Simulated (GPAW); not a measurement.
# GaSb (P1) in GPAW: single point with LDA

Aim: the single point of GaSb with LDA.

All numbers are computed with GPAW 26.7.0; they aren't measurements. Logs are shortened: lines on timing, memory, paths and dates and some standing lists are left out, and cuts for length are marked. The log counts tension as positive stress, the text compression.

## (1) The cell of the first run

The typed cell holds 2 atoms: a = 4.236 Å, b = 4.236 Å, c = 4.236 Å, α = 136.91°, β = 101.69°, γ = 93.85°.

The cell comes from a database or a generator and needn't be the stable form of this composition.

## (2) Single point, LDA (atoms moved at random, drawn with an rms of 0.02 Å)

run.py

```python
from ase.dft.bandgap import bandgap
from ase.io import read, write
from ase.units import GPa
from gpaw import GPAW, PW

atoms = read('POSCAR')

calc = GPAW(mode=PW(600),
            xc='LDA',
            kpts={'size': (7, 10, 10), 'gamma': True},
            occupations={'name': 'fermi-dirac', 'width': 0.05},
            nbands=18,
            convergence={'density': 1e-05, 'energy': 1e-05},
            maxiter=150,
            txt='gpaw.txt')
atoms.calc = calc
energy = atoms.get_potential_energy()
forces = atoms.get_forces()
stress = atoms.get_stress()
calc.write('gs.gpw')
write('result.traj', atoms)
print(f'Energy: {energy:.6f} eV')
print('Forces (eV/A):')
print(forces.round(4))
print('Stress (GPa):', (stress / GPa).round(3))
print('Fermi level:', round(calc.get_fermi_level(), 4), 'eV')
print(f'Gap: {bandgap(calc)[0]:.4f} eV, direct: {bandgap(calc, direct=True)[0]:.4f} eV')
```

POSCAR

```
GaSb
1.0
    4.2364760200      0.0000000000      0.0000000000
   -0.2844838136      4.2269135345      0.0000000000
   -0.8583660022     -3.1583954474      2.6898838399
Sb Ga
1 1
Direct
    0.5019530000      0.4988290000      0.0030390000
    0.9949220000      0.9986190000      0.9975850000
```

Potentials or basis: the program's PAW data sets (release 1.2.1) made for this functional, pw.

Command:

```sh
$ OMP_NUM_THREADS=1 python run.py
```

gpaw.txt:

```text
__  _  _
 | _ |_)|_||  |
 |__||  | ||/\| - 26.7.0

Input parameters:
  mode=PW(ecut=600.0),
  convergence={'density': 1e-05, 'energy': 1e-05},
  kpts=MonkhorstPack(size=(7, 10, 10), gamma=True),
  maxiter=150,
  nbands=18,
  occupations=Occupations(name='fermi-dirac', width=0.05),
  xc=XC(name='LDA')

Diagonalizing LCAO Hamiltonian
Converting LCAO to pw mode

          Ga

        Sb

Atoms  # Å, Bohr magnetons
|   | symbol |        x |        y |        z |    initial magnetic moments |
|---|--------|----------|----------|----------|-----------------------------|
| 0 |     Sb | 1.981994 | 2.098909 | 0.008175 | ( 0.0000,  0.0000,  0.0000) |
| 1 |     Ga | 3.074579 | 1.070308 | 2.683388 | ( 0.0000,  0.0000,  0.0000) |

Unit cell  # Å
| periodic |         x |         y |        z |  lengths |     angles |
|----------|-----------|-----------|----------|----------|------------|
|      yes |  4.236476 |  0.000000 | 0.000000 | 4.236476 | 136.906161 |
|      yes | -0.284484 |  4.226914 | 0.000000 | 4.236476 | 101.689814 |
|      yes | -0.858366 | -3.158395 | 2.689884 | 4.236476 |  93.850369 |

Number of symmetries: 1
Symmetry operations  # r_c * U_cc + t_c -> r_c
|   | kind |            matrix            |
|---|------|------------------------------|
| 0 |  E   |  1, 0, 0,  0, 1, 0,  0, 0, 1 |

BZ-sampling:
  Number of BZ points: 700
  Number of IBZ points: 352

  Monkhorst-Pack size: [7, 10, 10]
  Monkhorst-Pack shift: [0.0, 0.05, 0.05]

K-points  # in reciprocal-cell coordinates
|     |                                coordinates |     weight |
|-----|--------------------------------------------|------------|
|   0 | (  0.00000000,   0.00000000,   0.00000000) | 0.00142857 |
|   1 | (  0.00000000,   0.00000000,   0.10000000) | 0.00285714 |
|   2 | (  0.00000000,   0.00000000,   0.20000000) | 0.00285714 |
|   3 | (  0.00000000,   0.00000000,   0.30000000) | 0.00285714 |
|   4 | (  0.00000000,   0.00000000,   0.40000000) | 0.00285714 |
|   5 | (  0.00000000,   0.00000000,   0.50000000) | 0.00142857 |
|   6 | (  0.00000000,   0.10000000,  -0.40000000) | 0.00285714 |
|   7 | (  0.00000000,   0.10000000,  -0.30000000) | 0.00285714 |
|   8 | (  0.00000000,   0.10000000,  -0.20000000) | 0.00285714 |
|   9 | (  0.00000000,   0.10000000,  -0.10000000) | 0.00285714 |
| ... |                                            |            |
| 351 | (  0.42857143,   0.50000000,   0.50000000) | 0.00285714 |

Plane wave coefficients: 1627
Cutoff: 600.0 eV

Spin-components: 1 (collinear spins)
Bands:           18
Projectors:      11
Spin-degeneracy: 2
Datatype:        complex128

Parallelization:
  kpt:    1
  domain: 1
  band:   1

Density:
  Valence electrons: 18.0
  Components: 1
  Grid points: [24 24 24]
  Charge: 0.0  # |e|

Potential:
  Grid points: [24 24 24]

species:
  Sb:
    name:    Antimony
    Z:       51.0
    valence: 15
    core:    36
    charge:  0.0  # [|e|]
    compensation charges:
      type: gauss
      rc: 0.36  # [Å]
      lmax: 2
    cutoffs:
      filter: 2.23  # [Å]
      core: 2.23  # [Å]
    projectors
    | kind |    occ | energy [eV] | rcut [Å] |
    |------|--------|-------------|----------|
    |   5s |  2.000 |     -13.069 |    1.154 |
    |   5p |  3.000 |      -4.994 |    1.233 |
    |   4d | 10.000 |     -33.564 |    1.196 |
    |    s |        |      14.142 |    1.154 |
    |    p |        |      22.217 |    1.233 |
    |    d |        |      -6.353 |    1.196 |

    Using partial waves for Sb as LCAO basis

  Ga:
    name:    Gallium
    Z:       31.0
    valence: 3
    core:    28
    charge:  0.0  # [|e|]
    compensation charges:
      type: gauss
      rc: 0.37  # [Å]
      lmax: 2
    cutoffs:
      filter: 2.06  # [Å]
      core: 4.17  # [Å]
    projectors
    | kind |    occ | energy [eV] | rcut [Å] |
    |------|--------|-------------|----------|
    |   4s |  2.000 |      -9.167 |    1.164 |
    |   4p |  1.000 |      -2.734 |    1.164 |
    |    s |        |      18.045 |    1.164 |
    |    p |        |      24.478 |    1.164 |
    |    d |        |       0.000 |    1.164 |

    Using partial waves for Ga as LCAO basis

Reference energy: -228940.492409  # eV

eigensolver:
  PPCG
  Converge bands: occupied
  niter=2

density mixing:
  MSR1-Mixer
  Pratt-step length: 0.05
  Maximum mixing coefficient: 0.75
  Old densities: 10
  SVD Regularization: 0.005
  Good broyden scale: 1.0
  Trust region scale: 1.0
  Backstep threshold: 4.0
  History deletion threshold: 6.0
  Fourier metric: weight=20.0, sigma=0.015

occupation numbers:
  Fermi-Dirac:
    width: 0.0500  # eV

poisson solver:
  ecut: 4800.0  # eV

xc functional:
  name: None

convergence criteria:
- Maximum integral of absolute [dens]ity change: 1e-05 electrons / valence electron
- Maximum [total energy] change in last 3 cyles: 1e-05 eV / valence electron
- Maximum integral of absolute [eigenst]ate change: 4e-08 eV^2 / valence electron
maximum number of iterations: 150

SCF iterations
|iter     | |      energy | eigst |  dens |
|---------|-|-------------|-------|-------|
|iter:   1| |   -8.639137 | +0.24 |       |
|iter:   2| |   -8.639830 | -2.04 | -1.56 |
|iter:   3| |   -8.621037 | -2.75 | -1.58 |
|iter:   4| |   -8.620676 | -3.56 | -2.12 |
|iter:   5| |   -8.620695 | -4.94 | -2.84 |
|iter:   6| |   -8.620699c| -5.90 | -3.43 |
|iter:   7| |   -8.620700c| -7.10 | -4.06 |
|iter:   8| |   -8.620700c| -7.84c| -4.54 |
|iter:   9| |   -8.620700c| -8.17c| -5.28c|

Converged in 9 steps
Energy contributions relative to reference atoms: (reference = -228940.492409)

Energy contributions:
  Kinetic:           2.975448
  Coulomb:          -2.627898
  Zero:              0.188538
  External:          0.000000
  Xc:               -9.154174
  Entropy:          -0.005228
  Spinorbit:         0.000000
  ----------------------------
  Free energy:      -8.623314
  Extrapolated:     -8.620700

dipole moment: (10.871588, 14.156313, -2.785351)  # |e|*Ang

Fermi level: 6.298
Eigenvalues  # (at kpt = [0.000, 0.000, 0.000])
| band index |      eig [eV] | occ [0-2] |
|------------|---------------|-----------|
|          0 |       -22.640 |     2.000 |
|          1 |       -22.521 |     2.000 |
|          2 |       -22.507 |     2.000 |
|          3 |       -22.499 |     2.000 |
|          4 |       -22.498 |     2.000 |
|          5 |        -5.710 |     2.000 |
|          6 |         2.934 |     2.000 |
|          7 |         4.131 |     2.000 |
|          8 |         4.561 |     2.000 |
|          9 |         9.731 |     0.000 |
|         10 |        11.522 |     0.000 |
|         11 |        12.369 |     0.000 |
|         12 |        13.717 |     0.000 |
|         13 |        14.279 |     0.000 |
|         14 |        15.680 |     0.000 |
|         15 |        17.011 |     0.000 |
|         16 |        17.909 |     0.000 |
|         17 |        18.518 |     0.000 |

No gap
No difference between direct/indirect transitions

Forces  # eV/Ang
|        x |        y |        z |
|----------|----------|----------|
| -0.02383 |  0.00167 | -0.01230 |  # Sb   0
|  0.02382 | -0.00166 |  0.01228 |  # Ga   1

Stress tensor  # eV/Ang^3
|        x |         y |         z |
|----------|-----------|-----------|
| 0.032645 |  0.001692 |  0.003709 |
| 0.001692 |  0.032120 | -0.003403 |
| 0.003709 | -0.003403 |  0.025434 |

# Writing to gs.gpw (mode='')
```

It took 2 min on 1 thread of Intel Xeon Platinum 8488C (Sapphire Rapids), shared host; peak memory 0.43 GiB.

Results:

* Free energy: -8.6233 eV
* Pressure: -4.8 GPa
* Largest force: 0.027 eV/Å
* Band gap on the k mesh: none (metal or under the smearing width)

Forces in eV/Å, atoms in the order of the input:
```
Sb  -0.024  0.002 -0.012
Ga   0.024 -0.002  0.012
```

Stress tensor (GPa, compression positive):
```
-5.23 -0.27 -0.59
-0.27 -5.15  0.55
-0.59  0.55 -4.08
```

Levels at points of the mesh, in eV from the Fermi level:
```
           k point  band 6  band 7  band 8  band 9  band 10  band 11  band 12  band 13
(0.00, 0.00, 0.00)  -12.01   -3.36   -2.17   -1.74     3.43     5.22     6.07     7.42
(0.00, 0.00, 0.50)   -8.18   -5.03   -3.12   -2.08    -1.74     3.38     3.78     6.37
(0.00, 0.50, 0.00)   -8.15   -6.07   -2.09   -0.52    -0.29     1.10     2.76     3.66
(0.00, 0.50, 0.50)  -10.62   -8.07   -0.27    1.45     1.95     2.53     4.69     6.99
```

The run has no spin-orbit coupling, so splittings on Sb are missing.
